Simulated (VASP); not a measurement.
# GaN (P6_3mc) in VASP: a series of runs, part 2 of 2

VASP 6.6.1.

## Step 3: Single point, PBEsol

INCAR reads:

```
SYSTEM = GaN
PREC = Accurate
ENCUT = 250
EDIFF = 1E-6
ISMEAR = -1
SIGMA = 0.02
LREAL = .False.
LASPH = .True.
NELM = 80
ALGO = Normal
ISIF = 2
LWAVE = .False.
LCHARG = .False.
GGA = PS
KPAR = 4
```

KPOINTS reads:

```
regular mesh
0
Gamma
  8 8 5
  0 0 0
```

POSCAR reads:

```
GaN
1.0
    3.1800000000      0.0000000000      0.0000000000
   -1.5900000000      2.7539607840      0.0000000000
    0.0000000000      0.0000000000      5.1660000000
Ga N
2 2
Direct
    0.3333333333      0.6666666667      0.0000000000
    0.6666666667      0.3333333333      0.5000000000
    0.3333333333      0.6666666667      0.3750000000
    0.6666666667      0.3333333333      0.8750000000
```

Potentials or basis: VASP PAW PBE potentials, release 64 (Ga_d, N).

The run is started by

```console
> cat potpaw_PBE.64/Ga_d/POTCAR potpaw_PBE.64/N/POTCAR > POTCAR
> mpirun -np 4 vasp_std > vasp.out
```

OUTCAR:

```text
SYSTEM = GaN
   PREC = Accurate
   ENCUT = 250
   EDIFF = 1E-6
   ISMEAR = -1
   LREAL = .False.
   LASPH = .True.
   NELM = 80
   ISIF = 2
   GGA = PS

 ion  position               nearest neighbor table
   1  0.333  0.667  0.000-   3 1.94   4 1.95   4 1.95   4 1.95
   2  0.667  0.333  0.500-   4 1.94   3 1.95   3 1.95   3 1.95
   3  0.333  0.667  0.375-   1 1.94   2 1.95   2 1.95   2 1.95
   4  0.667  0.333  0.875-   2 1.94   1 1.95   1 1.95   1 1.95

  LATTYP: Found a hexagonal cell.
 ALAT       =     3.1800000000
 C/A-ratio  =     1.6245283019

  Lattice vectors:

 A1 = (   3.1800000000,   0.0000000000,   0.0000000000)
 A2 = (  -1.5900000000,   2.7539607840,   0.0000000000)
 A3 = (   0.0000000000,   0.0000000000,   5.1660000000)

Analysis of symmetry for initial positions (statically):
=====================================================================
 Subroutine PRICEL returns:
 Original cell was already a primitive cell.

 Routine SETGRP: Setting up the symmetry group for a
 hexagonal supercell.

 Subroutine GETGRP returns: Found 12 space group operations
 (whereof  6 operations were pure point group operations)
 out of a pool of 24 trial point group operations.

The static configuration has the point symmetry C_3v.
 The point group associated with its full space group is C_6v.

Analysis of symmetry for dynamics (positions and initial velocities):
=====================================================================
 Subroutine PRICEL returns:
 Original cell was already a primitive cell.

 Routine SETGRP: Setting up the symmetry group for a
 hexagonal supercell.

 Subroutine GETGRP returns: Found 12 space group operations
 (whereof  6 operations were pure point group operations)
 out of a pool of 24 trial point group operations.

The dynamic configuration has the point symmetry C_3v.
 The point group associated with its full space group is C_6v.

 Subroutine INISYM returns: Found 12 space group operations
 (whereof  6 operations are pure point group operations),
 and found     1 'primitive' translations

[... 119 lines left out ...]
  volume/ion in A,a.u.               =      11.31        76.33
  Fermi-wavevector in a.u.,A,eV,Ry     =   1.517036  2.866782 31.312427  2.301398
  Thomas-Fermi vector in A             =   2.626345
   LORBIT       =      0    0 simple, 1 ext, 2 COOP (PROOUT), +10 PAW based schemes
   GGA     = PS    functional components
   LHFCALC =     F    Hartree Fock is set to
   AEXX    =    0.0000 exact exchange contribution
   IVDW    =     0    specifies the selected vdW correction
   LEPSILON=     F    determine dielectric tensor
   LRPA    =     F    only Hartree local field effects (RPA)
 non-spin polarized calculation
  energy-cutoff  :      250.00
  volume of cell :       45.24
 maximum number of plane-waves:       428
   NGX =  9   NGY =  9   NGZ = 13

 number of electron      36.0000017 magnetization

 Free energy of the ion-electron system (eV)
  ---------------------------------------------------
  ext. energy  EPLUGINS =         0.00000000
  ---------------------------------------------------
  free energy    TOTEN  =       -26.26116972 eV

  energy without entropy =      -26.26116972  energy(sigma->0) =      -26.26116972

 E-fermi :   5.9536     XC(G=0): -11.9665

 val. band max:        5.5595090273   @ k =   0.0000   0.0000   0.0000
 cond. band min:       7.0188414992   @ k =   0.0000   0.0000   0.0000
 fundamental gap:      1.4593324719
 Fermi energy:         5.9535718042

 k-point     1 :       0.0000    0.0000    0.0000
  band No.  band energies     occupation
      1     -10.9839      2.00000
      2      -9.9577      2.00000
      3      -8.1228      2.00000
      4      -8.1022      2.00000
      5      -8.1022      2.00000
      6      -8.0334      2.00000
[... 589 lines left out ...]
     21      12.9024      0.00000
     22      13.4416      0.00000

 [... further k-points ...]

------------------------ aborting loop because EDIFF is reached ----------------------------------------

  FORCE on cell =-STRESS in cart. coord.  units (eV):
  Direction    XX          YY          ZZ          XY          YZ          ZX
  --------------------------------------------------------------------------------------
  -------------------------------------------------------------------------------------
  Total      -12.1449814    -12.1449814    -11.5297037      0.0000000      0.0000000     -0.0000000
  in kB     -430.0987324   -430.0987324   -408.3094742      0.0000000      0.0000000     -0.0000000
  external PRESSURE =    -422.8356464 kB  Pullay stress =       0.0000000 kB

 VOLUME and BASIS-vectors are now :
 -----------------------------------------------------------------------------
  energy-cutoff  :      250.00
  volume of cell :       45.24
      direct lattice vectors                 reciprocal lattice vectors
     3.180000000  0.000000000  0.000000000     0.314465409  0.181556688  0.000000000
    -1.590000000  2.753960784  0.000000000     0.000000000  0.363113377  0.000000000
     0.000000000  0.000000000  5.166000000     0.000000000  0.000000000  0.193573364

 POSITION                                       TOTAL-FORCE (eV/Angst)
 -----------------------------------------------------------------------------------
     -0.00000      1.83597      0.00000        -0.000000      0.000000     -0.126821
      1.59000      0.91799      2.58300        -0.000000      0.000000     -0.126821
     -0.00000      1.83597      1.93725         0.000000      0.000000      0.126821
      1.59000      0.91799      4.52025        -0.000000     -0.000000      0.126821
 -----------------------------------------------------------------------------------
    total drift:                                0.000005      0.000009      0.001579

  FREE ENERGIE OF THE ION-ELECTRON SYSTEM (eV)
  ---------------------------------------------------
  free  energy   TOTEN  =       -26.2611697229 eV

  energy  without entropy=      -26.2611697229  energy(sigma->0) =      -26.26116972
```

Run time: 3 s. Hardware: 4 MPI ranks of AMD EPYC 9R45 (Zen 5), shared host; peak memory 0.1 GiB.

The run converged, but a check on its numbers failed (symmetry, net force, bounds or a known fault of this set-up), so they aren't taken as properties of the crystal.

Caveat: the cutoff lies under the usual one of these potentials, so the numbers hold a large basis-set error; the pressure on the cell as given is tens of GPa; the PAW data sets were made with another functional, which shifts forces and pressure a little.

## Step 4: Single point, PBE

Edit INCAR of step 3 so:

```diff
@@ -2,3 +2,3 @@
 PREC = Accurate
-ENCUT = 250
+ENCUT = 520
 EDIFF = 1E-6
@@ -13,3 +13,3 @@
 LCHARG = .False.
-GGA = PS
+GGA = PE
 KPAR = 4
```

KPOINTS is that of step 3.

POSCAR is that of step 3.

The run is started by

```console
> cat potpaw_PBE.64/Ga_d/POTCAR potpaw_PBE.64/N/POTCAR > POTCAR
> mpirun -np 4 vasp_std > vasp.out
```

It took 6.9 s on 4 MPI ranks of AMD EPYC 9R45 (Zen 5), shared host; peak memory 0.14 GiB.

It converged, with:

- Free energy: -24.2846 eV
- Pressure: 7.3 GPa
- Largest force: 0.135 eV/Å
- Band gap on the k mesh: 1.97 eV, direct

Forces in eV/Å, atoms in the order of the input:
```
Ga   0.000  0.000 -0.135
Ga   0.000  0.000 -0.135
N    0.000  0.000  0.135
N    0.000  0.000  0.135
```

Stress tensor (GPa, compression positive):
```
6.59 0.00 0.00
0.00 6.59 0.00
0.00 0.00 8.75
```

Levels at points of the mesh, in eV from the valence-band top:
| k point | band 14 | band 15 | band 16 | band 17 | band 18 | band 19 | band 20 | band 21 | band 22 |
| --- | --- | --- | --- | --- | --- | --- | --- | --- | --- |
| (0.00, 0.00, 0.00) | -1.06 | -1.06 | -0.06 | 0.00 | 0.00 | 1.97 | 4.30 | 9.26 | 9.92 |
| (0.50, 0.00, 0.00) | -5.29 | -4.27 | -2.78 | -2.26 | -0.99 | 5.08 | 5.61 | 6.08 | 8.67 |

## Step 5: Comparison with measurements

Step 2. Measured gap of GaN: 3.503 eV (direct; quoted in “Studying electronic properties in GaN without electrical contacts using γ-γ vs e−-γ Perturbed Angular Correlations”, 2019, pmc:6823545). This calculation gives 1.99 eV (-1.51 eV). Spin-orbit coupling on Ga is left out. The value is that of LDA, without temperature or zero-point motion. Semilocal functionals fall short of measured gaps as a rule.

Step 4. Measured gap of GaN: 3.503 eV (direct; quoted in “Studying electronic properties in GaN without electrical contacts using γ-γ vs e−-γ Perturbed Angular Correlations”, 2019, pmc:6823545). This calculation gives 1.97 eV (-1.53 eV). Spin-orbit coupling on Ga is left out. The value is that of PBE, without temperature or zero-point motion. Semilocal functionals fall short of measured gaps as a rule.
